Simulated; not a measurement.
Cs:

```
CELL_PARAMETERS angstrom
5.56591 0.00000 0.00000
-2.78295 4.82022 0.00000
0.00000 0.00000 18.52158
ATOMIC_POSITIONS crystal
Cs 0.66667 0.33333 0.75000
Cs 0.00000 0.00000 0.50000
Cs 0.33333 0.66667 0.25000
Cs 0.00000 0.00000 0.00000
```

This isn't the form of Cs at room conditions, which is bcc.

```yaml
Program: an electronic-structure code
Task: single point
Functional: PBE
Potentials_or_basis: built-in PAW
Cutoff: "420 eV (not typed: the program's choice for these potentials)"
k_mesh: 6 × 6 × 2
Occupations: fermi-dirac, width 0.05 eV
Spin: no spin polarisation
```

On this cell: pressure -0.1 GPa; largest force under 0.003 eV/Å; band gap on the k mesh none (metal or under the smearing width).

The same run follows on a disturbed copy (atoms moved at random, drawn with an rms of 0.05 Å):

```
Cs
1.0
     5.56591    0.00000    0.00000
    -2.78295    4.82022    0.00000
     0.00000    0.00000   18.52158
Cs
4
Cartesian
  2.7798 1.6273 13.8591
  0.0126 -0.0360 9.2325
  -0.0372 3.2333 4.5885
  -0.0881 0.0315 -0.0097
```

What does the disturbed cell give?

The energy (extrapolated to zero smearing) moves by +0.1 meV/atom; pressure -0.1 GPa; largest force 0.007 eV/Å; band gap on the k mesh none (metal or under the smearing width).

Forces in eV/Å, atoms in the order of the input:
```
Cs  -0.001 -0.001  0.003
Cs  -0.001  0.002 -0.002
Cs   0.000 -0.001  0.005
Cs   0.003 -0.001 -0.006
```

Stress tensor (GPa, compression positive):
```
-0.05  0.00  0.00
 0.00 -0.05  0.00
 0.00  0.00 -0.18
```

Cost: of two timed runs behind this (PBE single point; inputs of 4 atoms), the shorter needed 4.4 s of wall time and the longer 25 s, on 2 threads of Arm Neoverse V2. Launch command: `dft run input.yaml --threads 2 --pin off --max-ram 5120MiB --backend cpu --events-out ev --progress --plain --runs-dir out`. The hosts were shared, so the times are rough. The program was a development build.
